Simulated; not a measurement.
## Ga2Cu under pressure: fit and missing row

Ga2Cu, P4/mmm, a = 2.804 Å, c = 5.743 Å. The structure is a COD entry; whether it is the stable form wasn't checked. The program: PBEsol, PAW, 420 eV, Γ-centred 16×16×8 mesh on 3 atoms, Gaussian smearing 0.10 eV; no spin polarisation. Cell and atoms are relaxed at each pressure, and no other structure is tried, so the rows at high pressure may lie past a change of phase.

| V (Å³/atom) | P (GPa) |
| --- | --- |
| 11.081 | 60.00 |
| 12.340 | 29.98 |
| ? | 15.02 |
| 13.994 | 8.02 |
| 14.601 | 3.00 |
| 15.051 | -0.01 |
| 15.596 | -3.00 |

Q: Take V0 = 15.051 Å³/atom, count pressures from its P0 = -0.01 GPa, fit the third-order Birch–Murnaghan form to the other rows, and predict the missing volume.

A: With the Eulerian strain f = ½[(V0/V)^(2/3) − 1] and y = (P − P0)/[3f(1 + 2f)^(5/2)], the form is the line y = B0 + 1.5 B0 (B0′ − 4) f. Rows (f, y): 0.11324, 106.0; 0.07078, 101.4; 0.02487, 95.3; 0.01022, 93.3; -0.01172, 90.2. Means f = 0.04148, y = 97.240; Σ(Δf)² = 0.01009, ΣΔfΔy = 1.280; the slope is their ratio. y = 91.98 + 126.9 f GPa, so B0 = 92.0 GPa and B0′ = 4 + 2 × (126.9)/(3 × 91.98) = 4.92. P = 15.02 GPa is met at f = 0.04207 (y = 97.32), so V = V0 (1 + 2f)^(−3/2) = 13.333 Å³/atom. The run gave 13.335 Å³/atom, so the fit is 0.002 Å³/atom too low, within the rms miss on the fitted rows (0.004 Å³/atom).

Time and hardware: 7 of the runs behind this (inputs of 3 atoms) needed 50 to 71 s of wall time each (median 54 s), on one thread of Arm Neoverse V2. Of these: PBEsol cell relaxation, 59 s. Launch command: `dft run input.yaml --threads 1 --pin off --max-ram 2560MiB --backend cpu --events-out ev --progress --plain --runs-dir out`. The hosts were shared, so the times are rough. The program was a development build.
